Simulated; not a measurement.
# Ti2CS (P6_3/mmc): equation of state

One table from this session's results is given with a row withheld; the runs are named, their logs left out.

Program: an electronic-structure code. Level of theory: DFT PBE, scalar-relativistic, plane waves, PAW. These are calculated values, not measurements.

## Starting point

The structure is hexagonal, space group P6_3/mmc (No. 194). The conventional cell has a = 3.203 Å, b = 3.203 Å, c = 11.259 Å, α = 90.00°, β = 90.00°, γ = 120.00°. Ti (site symmetry 3m) is surrounded by 3 C at 2.16 Å and 3 S at 2.51 Å. Around C (site symmetry -3m) lie 6 Ti at 2.16 Å. S (site symmetry -6m2) is surrounded by 6 Ti at 2.51 Å.

As a file:

```
CELL_PARAMETERS angstrom
3.20324 0.00000 0.00000
-1.60162 2.77408 0.00000
0.00000 0.00000 11.25916
ATOMIC_POSITIONS crystal
Ti 0.33333 0.66667 0.09912
Ti 0.66667 0.33333 0.59912
Ti 0.33333 0.66667 0.40088
Ti 0.66667 0.33333 0.90088
C 0.00000 0.00000 0.00000
C 0.00000 0.00000 0.50000
S 0.66667 0.33333 0.25000
S 0.33333 0.66667 0.75000
```

An earlier run at PBE left this cell at 12.506 Å³/atom and 0.01 GPa (12×12×4 mesh).

Volume factors to run: 0.980, 1.020, 0.960, 1.040.

Set-up of the first run:

Contents of input.yaml:

```yaml
crystal:
  lattice:
    - [3.1817372296, 0.0, 0.0]
    - [-1.5908686148, 2.755465269, 0.0]
    - [0.0, 0.0, 11.1835950225]
  atoms:
    - { symbol: Ti, position: [0.3333333333, 0.6666666667, 0.0991173118] }
    - { symbol: Ti, position: [0.6666666667, 0.3333333333, 0.5991173118] }
    - { symbol: Ti, position: [0.3333333333, 0.6666666667, 0.4008826882] }
    - { symbol: Ti, position: [0.6666666667, 0.3333333333, 0.9008826882] }
    - { symbol: C, position: [0.0, 0.0, 0.0] }
    - { symbol: C, position: [0.0, 0.0, 0.5] }
    - { symbol: S, position: [0.6666666667, 0.3333333333, 0.25] }
    - { symbol: S, position: [0.3333333333, 0.6666666667, 0.75] }
basis:
  ecutwfc: 420
  ecutrho_ratio: 4
kpoints:
  mp_grid: { grid: [12, 12, 4] }
hamiltonian:
  xc: pbe
scf:
  occupations: { method: gaussian, width: 0.05 }
output:
  forces: true
  stress: true
  eigenvalues: true
relax:
  f_tol: 0.01
  max_steps: 40
  cell: { stress_tol: 0.1, fix: [volume] }
```

Started as:

```
$ dft run input.yaml --threads 2 --pin off --max-ram 5120MiB --backend cpu --events-out ev --progress --plain --runs-dir out
```

Steps of the session up to this table: Scaling the volume by 0.980; Volume × 1.020; Volume × 0.960; Scaling the volume by 1.040.

One table of the session follows, with a row left open; its other results are not shown here.

It belongs to the step «The fit». 

```
volume (Å³/atom)  energy (meV/atom)  pressure (GPa)
          12.006              11.99            7.96
          12.256                  ?               ?
          12.506               0.00            0.01
          12.756               2.68           -3.37
          13.006              10.38           -6.42
```

Estimate the missing values for volume (Å³/atom) = 12.256.

Worked estimate for «energy (meV/atom)». A straight line through the neighbours (12.006, 11.99) and (12.506, 0.00) gives 11.99 + (0.00 − 11.99) × (12.256 − 12.006) / (12.506 − 12.006) = 6.00; a parabola fitted to 3 rows on both sides gives 3.10.

**Answer.** energy (meV/atom): 2.89; pressure (GPa): 3.77. In «energy (meV/atom)» the line misses by +3.11 and the parabola by +0.21.

Wall-clock times with 8 atoms in the input, where recorded: PBE fixed-volume relaxation (4 runs), 16 to 24 s each; PBE single point, 44 s. They ran on 2 threads of Intel Xeon 6975P-C (Granite Rapids). The times give a sense of scale, and aren't a controlled comparison. The hosts were shared with other jobs. The program was a development build.
